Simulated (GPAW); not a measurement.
# SiC (Moissanite 3C): relaxation of cell and atoms with PBE

Crystal: SiC (Moissanite 3C).

```
CELL_PARAMETERS angstrom
0.00000 2.17900 2.17900
2.17900 0.00000 2.17900
2.17900 2.17900 0.00000
ATOMIC_POSITIONS crystal
Si 0.00000 0.00000 0.00000
C 0.75000 0.75000 0.75000
```

```yaml
Program: GPAW 26.7.0
Task: relaxation of cell and atoms
Functional: PBE
Potentials_or_basis: GPAW PAW data sets (gpaw-data 1.2.1)
Cutoff: 800 eV
Basis: pw
k_mesh: 10 × 10 × 10
Occupations: fermi-dirac, width 0.05 eV
Spin: no spin polarisation
Maxiter: 150
Optimizer: BFGS
Fmax: 0.02 eV/Å
Max_steps: 60
Convergence: density=1e-05 forces=0.0001
```

```
Relaxed volume                         : 10.56 Å³/atom
Relaxed cell                           : a = 3.102 Å, b = 3.102 Å, c = 3.102 Å, α = 60.00°, β = 60.00°, γ = 60.00°
Space group after relaxing (to 0.05 Å) : F-43m (No. 216)
Energy gained by relaxing              : 3.3 meV/atom
Ionic steps                            : 3
Pressure after relaxing                : 0.1 GPa
Band gap on the k mesh                 : 1.37 eV, indirect (least direct gap 4.52 eV)
```

Step by step:
| step | energy change (eV) | largest force (eV/Å) | pressure (GPa) | volume (Å³) |
| --- | --- | --- | --- | --- |
| 1 | 0.0000 | 0.0000 | 4.51 | 20.69 |
| 2 | -0.0033 | 0.0000 | 3.09 | 20.82 |
| 3 | -0.0065 | 0.0000 | 0.06 | 21.11 |

Final structure:
```yaml
crystal:
  lattice:
    - [0.00000, 2.19363, 2.19363]
    - [2.19363, 0.00000, 2.19363]
    - [2.19363, 2.19363, 0.00000]
  atoms:
    - { symbol: Si, position: [0.00000, 0.00000, 0.00000] }
    - { symbol: C, position: [0.75000, 0.75000, 0.75000] }
```

Levels at points of the mesh, in eV from the valence-band top:
| k point | band 1 | band 2 | band 3 | band 4 | band 5 | band 6 | band 7 |
| --- | --- | --- | --- | --- | --- | --- | --- |
| (0.00, 0.00, 0.00) | -15.26 | 0.00 | 0.00 | 0.00 | 6.02 | 7.16 | 7.16 |
| (0.50, 0.50, 0.00) | -10.33 | -7.74 | -3.15 | -3.15 | 1.37 | 4.24 | 13.79 |
| (0.50, 0.50, 0.50) | -11.76 | -8.44 | -1.05 | -1.05 | 5.25 | 7.14 | 7.14 |

It took 28 s on 1 thread of Arm Neoverse V2, with other jobs on the host, peak memory 0.18 GiB.

Caveat: the real-space grid changes only in steps as the cell moves. PBE usually gives volumes a little too large and moduli too small.
